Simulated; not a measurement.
## An input for MgCrO₄

```yaml
crystal:
  lattice:
    - [2.7485, -4.184, 0.0]
    - [2.7485, 4.184, 0.0]
    - [0.0, 0.0, 6.147]
  atoms:
    - { symbol: Mg, position: [0.0, 0.0, 0.0] }
    - { symbol: Mg, position: [0.0, 0.0, 0.5] }
    - { symbol: Cr, position: [0.6399668103, 0.3600331897, 0.25] }
    - { symbol: Cr, position: [0.3600331897, 0.6399668103, 0.75] }
    - { symbol: O, position: [0.751762532, 0.248237468, 0.0359105604] }
    - { symbol: O, position: [0.248237468, 0.751762532, 0.5359105604] }
    - { symbol: O, position: [0.248237468, 0.751762532, 0.9640894396] }
    - { symbol: O, position: [0.751762532, 0.248237468, 0.4640894396] }
    - { symbol: O, position: [0.272987465, 0.2246382537, 0.25] }
    - { symbol: O, position: [0.727012535, 0.7753617463, 0.75] }
    - { symbol: O, position: [0.2246382537, 0.272987465, 0.75] }
    - { symbol: O, position: [0.7753617463, 0.727012535, 0.25] }
kpoints:
  mp_grid: { grid: [4, 4, 3] }
scf:
  occupations: { method: fermi_dirac, width: 0.02 }
  conv_thr: 400
  max_iter: 60
hamiltonian:
  xc: pbe
  pseudopotentials: { kind: paw }
output:
  forces: true
  stress: true
  populations: true
  efg:
    quadrupole_moments_barn: { Mg: 0.1994, Cr: -0.15, O: -0.02558 }
    contact_densities: true
```

```sh
dft run input.yaml --threads 1 --pin off --max-ram 3072MiB --backend cpu --events-out ev --progress --plain --runs-dir out
```

(1) Does this calculation finish, and if not, why?

Results:

(1) The program refused the input. The input holds a keyword of another program. The program says:

```
Error: YAML parse error: error: line 23 column 3: unknown field `conv_thr`, expected one of max_iter, algorithm, n_extra_bands, self_checks, convergence, lower_state_search, omitted_lower_state_checks, lower_solution_reach, mixing, occupations, eigensolver, initial_density, exx
  --> <input>:23:3
   |
21 | scf:
22 |   occupations: { method: fermi_dirac, width: 0.02 }
23 |   conv_thr: 400
   |   ^ unknown field `conv_thr`, expected one of max_iter, algorithm, n_extra_bands, self_checks, convergence, lower_state_search, omitted_lower_state_checks, lower_solution_reach, mixing, occupations, eigensolver, initial_density, exx
24 |   max_iter: 60
25 | hamiltonian:
   |
```

Against a sound input the change was `scf.conv_thr`: not typed → 400; `scf.max_iter`: not typed → 60.

With the sound settings the run converges and gives V_zz (10²¹ V/m²) Mg -0.57 (η 0.84), Cr 0.95 (η 0.61), O5 2.16 (η 0.88), O9 4.68 (η 0.05); a site carries the number of its first atom in the input. These hold for the positions as typed, which a relaxation reached. At this cell the principal stresses reach 6 GPa in size with PBE, which can matter for small gradients.
